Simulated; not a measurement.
Crystal: Al2O3.

```
CELL_PARAMETERS angstrom
2.88432 0.00000 0.00000
-1.44216 2.49790 0.00000
0.00000 0.00000 9.33675
ATOMIC_POSITIONS crystal
Al 0.00000 0.00000 0.85001
Al 0.00000 0.00000 0.14999
O 0.33333 0.66667 0.77768
O 0.66667 0.33333 0.00000
O 0.33333 0.66667 0.22232
```

Measurements of this composition are mostly on another form, of space group No. 167.

```yaml
Program: an electronic-structure code
Task: relaxation of cell and atoms
Functional: revPBE
Dispersion: D3(BJ)
Potentials_or_basis: built-in PAW
Cutoff: "420 eV (not typed: the program's choice for these potentials)"
k_mesh: 11 × 11 × 3
Occupations: fermi-dirac, width 0.05 eV
Spin: no spin polarisation
```

At the start: volume 13.45 Å³/atom.

Where does the relaxation end?

It ends after 17 steps and the volume is 10.20 Å³/atom (-24.2 %); space group P-6m2 (No. 187, to 0.05 Å).

Step by step:
| step | energy change (eV) | largest force (eV/Å) | volume (Å³) |
| --- | --- | --- | --- |
| 1 | 0.0000 | 0.2249 | 67.27 |
| 2 | -0.0179 | 0.0718 | 65.43 |
| 3 | -0.0450 | 0.1954 | 61.77 |
| 4 | -0.0808 | 0.1074 | 58.52 |
| 5 | -0.1243 | 0.1091 | 55.44 |
| 6 | -0.1653 | 0.1552 | 52.27 |
| 7 | -0.1718 | 0.0805 | 50.75 |
| 8 | -0.1729 | 0.0632 | 51.46 |
| 9 | -0.1732 | 0.0228 | 51.42 |
| 10 | -0.1730 | 0.0049 | 51.50 |
| 11 | -0.1729 | 0.0002 | 51.53 |
| 12 | -0.1606 | 0.0009 | 51.53 |
| 13 | -0.1638 | 0.0046 | 50.94 |
| 14 | -0.1633 | 0.0012 | 51.07 |
| 15 | -0.1616 | 0.0010 | 51.07 |
| 16 | -0.1618 | 0.0014 | 51.01 |
| 17 | -0.1616 | 0.0013 | 51.01 |

Final structure:
```
Al O
1.0
     2.86536    0.00000    0.00000
    -1.43268    2.48148    0.00000
     0.00000    0.00000    7.17468
Al O
2 3
Direct
  0.00000 0.00000 0.80610
  0.00000 0.00000 0.19390
  0.33333 0.66667 0.71030
  0.66667 0.33333 0.00000
  0.33333 0.66667 0.28970
```

Caveat: the volume moved by over 15 %; the plane-wave basis is chosen anew once the cell has moved, so the energies of steps on either side of that aren't comparable; the pressure holds a Pulay correction of +0.6 GPa for the finite cutoff; the PAW data sets come from PBE, with cores solved anew for the run's functional, which leaves a small shift of forces and pressure.

A run of the revPBE+D3(BJ) cell relaxation behind this (5 atoms in its input) took 46 s of wall time on one thread of Intel Xeon at 2.3 GHz, with a peak memory of 0.38 GiB. The command was `dft run input.yaml --threads 1 --pin off --max-ram 3584MiB --backend cpu --events-out ev --progress --plain --runs-dir out`. The host was shared with other jobs. The program was a development build.
